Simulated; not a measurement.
C: where the heat goes in a short trajectory

The calculation used DFT PBE+D3(BJ), scalar-relativistic, plane waves, PAW. The runs took a 420 eV cutoff, a shifted (0.5, 0.5, 0.5 steps) 2×2×2 mesh and Fermi–Dirac smearing (0.05 eV). The mesh is coarse. No spin polarisation.

18 atoms start on the lattice sites below (V = 404.8 Å³, 1.01 times the source cell's; static pressure 0.15 GPa, largest force component 0.09 eV/Å) with velocities drawn for 450 K; Langevin thermostat aiming at the same temperature, fixed cell, 69 steps of 4 fs.

```
C
1.0
     3.69650   -6.40252    0.00000
    -7.39299    0.00000    0.00000
     0.00000    0.00000   -8.55212
C
18
Direct
  0.44444 0.55556 0.00000
  0.11111 0.55556 0.00000
  0.77778 0.55556 0.00000
  0.44444 0.22222 0.00000
  0.11111 0.22222 0.00000
  0.77778 0.22222 0.00000
  0.44444 0.88889 0.00000
  0.11111 0.88889 0.00000
  0.77778 0.88889 0.00000
  0.55556 0.44444 0.00000
  0.22222 0.44444 0.00000
  0.88889 0.44444 0.00000
  0.55556 0.11111 0.00000
  0.22222 0.11111 0.00000
  0.88889 0.11111 0.00000
  0.55556 0.77778 0.00000
  0.22222 0.77778 0.00000
  0.88889 0.77778 0.00000
```

| t (fs) | T (K) | kinetic energy (meV/atom) | potential energy over the first frame (meV/atom) | P with the kinetic part (GPa) |
| --- | --- | --- | --- | --- |
| 0.0 | 425 | 54.9 | 0.0 | 0.41 |
| 20.0 | 335 | 43.3 | 27.1 | 0.27 |
| 40.0 | 328 | 42.4 | 31.6 | 0.15 |
| 60.0 | 397 | 51.4 | 41.6 | 0.41 |
| 80.0 | 420 | 54.3 | 50.5 | 0.48 |
| 100.0 | 273 | 35.3 | 60.4 | 0.69 |
| 120.0 | 390 | 50.4 | 43.0 | 0.55 |
| 140.0 | 423 | 54.7 | 62.5 | 0.35 |
| 160.0 | 307 | 39.7 | 54.8 | 0.15 |
| 180.0 | 436 | 56.4 | 53.9 | 0.52 |
| 200.0 | 281 | 36.4 | 45.7 | 0.16 |
| 220.0 | 321 | 41.4 | 60.1 | 0.63 |
| 240.0 | 268 | 34.7 | 67.6 | 0.42 |
| 260.0 | 374 | 48.3 | 41.4 | 0.47 |

T counts 3N degrees of freedom. Means over every step of the second half, not only the rows shown: T = 358 K, kinetic energy 46.3 meV/atom, potential energy 53.8 meV/atom, P = 0.41 GPa.

Does the potential energy follow equipartition for harmonic vibrations?

In a harmonic crystal each vibration holds as much potential as kinetic energy on average; T is counted on all 3N degrees of freedom here, and the thermostat also drives the centre of mass, which has no potential energy, so the share is (N − 1)/N of the kinetic energy, 43.7 meV/atom. The run has 53.8, a ratio of 1.23. That is near one, as for a crystal vibrating about its sites. The time step adds a little: a Verlet scheme lowers a mode's mean kinetic energy against its potential energy by the factor 1 − (ωΔt)²/4. So short a run gives a rough mean. T is still well under the temperature that the thermostat aims for.

Split the rise of pressure into the kinetic part and the rest. Can a thermal Grüneisen parameter be estimated?

The program counts the kinetic part as N k_B T/V = 0.22 GPa. The pressure lies 0.27 GPa over the static one in all, so the forces add 0.05 GPa. For a harmonic mode with ω ∝ V^(−γ) and an amplitude that scales with the cell, the forces add (2γ − 2/3)U/V, which needs no equipartition; when U equals the kinetic energy K, this and the kinetic part 2K/(3V) sum to the Mie–Grüneisen γE_th/V. With U = N × 53.8 meV, γ = 1/3 + V ΔP_forces/(2U) = 0.40, for harmonic vibrations a mean over the modes weighted by their potential energy, for uniform scaling of the cell (in a layered or otherwise anisotropic crystal this differs from γ under hydrostatic pressure). Most solids fall between 1 and 3, and tetrahedral, framework and layered ones often lower; anharmonic motion and pressure swings in a cell of 18 atoms make this value uncertain by tenths or more.

Cost: 1 run of about 6.5 core-minutes (earlier runs that led there not counted), on AMD EPYC 7B13 (Zen 3) (shared hosts).